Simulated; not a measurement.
WO3:

```
W O
1.0
     7.29800    0.00000    0.00000
    -3.64900    6.32025    0.00000
     0.00000    0.00000    3.89900
W O
3 9
Cartesian
  -1.8245 3.1601 0.0000
  1.8245 3.1601 0.0000
  3.6490 0.0000 0.0000
  2.3208 1.3399 0.0000
  -1.3282 4.9804 0.0000
  3.6490 3.6405 0.0000
  1.3282 4.9804 0.0000
  4.9772 1.3399 0.0000
  0.0000 2.6798 0.0000
  -1.8245 3.1601 1.9495
  1.8245 3.1601 1.9495
  3.6490 0.0000 1.9495
```

| Item | Value |
| --- | --- |
| Program | unnamed code |
| Task | relaxation of cell and atoms |
| Functional | PBEsol |
| Potentials or basis | built-in PAW |
| Cutoff | 420 eV (not typed: the program's choice for these potentials) |
| k mesh | 3 × 3 × 5 |
| Occupations | fermi-dirac, width 0.05 eV |
| Spin | no spin polarisation |
| Hubbard terms | W d U = 2 eV |

At the start: volume 14.99 Å³/atom.

Question: Where does the relaxation end?

Answer: It ends after 7 steps and the volume is 14.98 Å³/atom (-0.1 %); space group P6/mmm (No. 191, to 0.05 Å).

Step by step:
```
step  energy change (eV)  largest force (eV/Å)  volume (Å³)
   1              0.0000                0.1201       179.84
   2             -0.2705                0.0553       179.62
   3             -0.2711                0.0038       179.72
   4             -0.2712                0.0000       179.69
   5             -0.2748                0.0001       179.69
   6             -0.2747                0.0002       179.73
   7             -0.2750                0.0002       179.73
```

Final structure:
```
CELL_PARAMETERS angstrom
7.39015 0.00000 0.00000
-3.69508 6.40006 0.00000
0.00000 0.00000 3.80007
ATOMIC_POSITIONS crystal
W 0.00000 0.50000 0.00000
W 0.50000 0.50000 0.00000
W 0.50000 0.00000 0.00000
O 0.42901 0.21451 0.00000
O 0.21451 0.78549 0.00000
O 0.78549 0.57099 0.00000
O 0.57099 0.78549 0.00000
O 0.78549 0.21451 0.00000
O 0.21451 0.42901 0.00000
O 0.00000 0.50000 0.50000
O 0.50000 0.50000 0.50000
O 0.50000 0.00000 0.50000
```

Caveat: the plane-wave basis is chosen anew once the cell has moved, so the energies of steps on either side of that aren't comparable; the pressure holds a Pulay correction of +0.6 GPa for the finite cutoff; the PAW data sets come from PBE, with cores solved anew for the run's functional, which leaves a small shift of forces and pressure.

Run time: a run of the PBEsol+U cell relaxation behind this (12 atoms in its input) took 17 s of wall time on 4 threads of Arm Neoverse V1, with a peak memory of 0.62 GiB. The command was `dft run input.yaml --threads 4 --pin off --max-ram 11264MiB --backend cpu --events-out ev --progress --plain --runs-dir out`. The host was shared, and the program was a development build.
